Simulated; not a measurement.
The system is InSe.

```
In Se
1.0
     4.04733    0.00000    0.00000
    -2.02366    3.50509    0.00000
     0.00000    0.00000   18.05206
In Se
4 4
Direct
  0.33333 0.66667 0.07739
  0.33333 0.66667 0.92261
  0.00000 0.00000 0.42261
  0.00000 0.00000 0.57739
  0.33333 0.66667 0.35298
  0.33333 0.66667 0.64702
  0.66667 0.33333 0.14700
  0.66667 0.33333 0.85300
```

Measurements of this composition are mostly on another form, of space group No. 160.

| Quantity | Value |
| --- | --- |
| Program | unnamed code |
| Task | relaxation of cell and atoms |
| Functional | RPBE |
| Potentials or basis | built-in PAW |
| Cutoff | 420 eV (not typed: the program's choice for these potentials) |
| k mesh | 8 × 8 × 2 |
| Occupations | fermi-dirac, width 0.05 eV |
| Spin | no spin polarisation |

At the start: volume 32.01 Å³/atom.

Question: How do energy, volume and symmetry change on relaxing?

Answer: It ends after 13 steps and the volume is 39.13 Å³/atom (+22.2 %); space group P-6m2 (No. 187, to 0.05 Å).

Step by step:
```tsv
step	energy change (eV)	largest force (eV/Å)	volume (Å³)
1	0.0000	0.3422	256.09
2	-0.0943	0.2704	287.85
3	-0.1787	0.0560	290.19
4	-0.1976	0.0293	288.53
5	-0.2064	0.0203	293.48
6	-0.2106	0.0156	301.48
7	-0.2108	0.0005	302.29
8	-0.2194	0.0012	302.29
9	-0.2198	0.0027	303.94
10	-0.2203	0.0035	310.13
11	-0.2201	0.0027	312.11
12	-0.2200	0.0011	313.01
13	-0.2215	0.0012	313.01
```

Final structure:
```cif
data_structure
_symmetry_space_group_name_H-M 'P 1'
_symmetry_Int_Tables_number 1
_cell_length_a 4.1507
_cell_length_b 4.1507
_cell_length_c 20.9796
_cell_angle_alpha 90.000
_cell_angle_beta 90.000
_cell_angle_gamma 120.000
_cell_volume 313.01
loop_
_atom_site_label
_atom_site_type_symbol
_atom_site_fract_x
_atom_site_fract_y
_atom_site_fract_z
_atom_site_occupancy
In1 In 0.33333 0.66667 0.06822 1
In2 In 0.33333 0.66667 0.93178 1
In3 In 0.00000 0.00000 0.43178 1
In4 In 0.00000 0.00000 0.56822 1
Se1 Se 0.33333 0.66667 0.37150 1
Se2 Se 0.33333 0.66667 0.62850 1
Se3 Se 0.66667 0.33333 0.12850 1
Se4 Se 0.66667 0.33333 0.87150 1
```

Caveat: the volume moved by over 15 %; the plane-wave basis is chosen anew once the cell has moved, so the energies of steps on either side of that aren't comparable; this functional lacks dispersion, which binds the layers, so the pressure and a relaxed spacing across them are unreliable, and here the layers came unbound; the PAW data sets come from PBE, with cores solved anew for the run's functional, which leaves a small shift of forces and pressure.

The RPBE cell relaxation behind this (8 atoms in its input) took 4.2 min of wall time on 4 threads of Arm Neoverse N1, with a peak memory of 1 GiB. Command: `dft run input.yaml --threads 4 --pin off --max-ram 11264MiB --backend cpu --events-out ev --progress --plain --runs-dir out`. The host was shared with other jobs. The program was a development build.
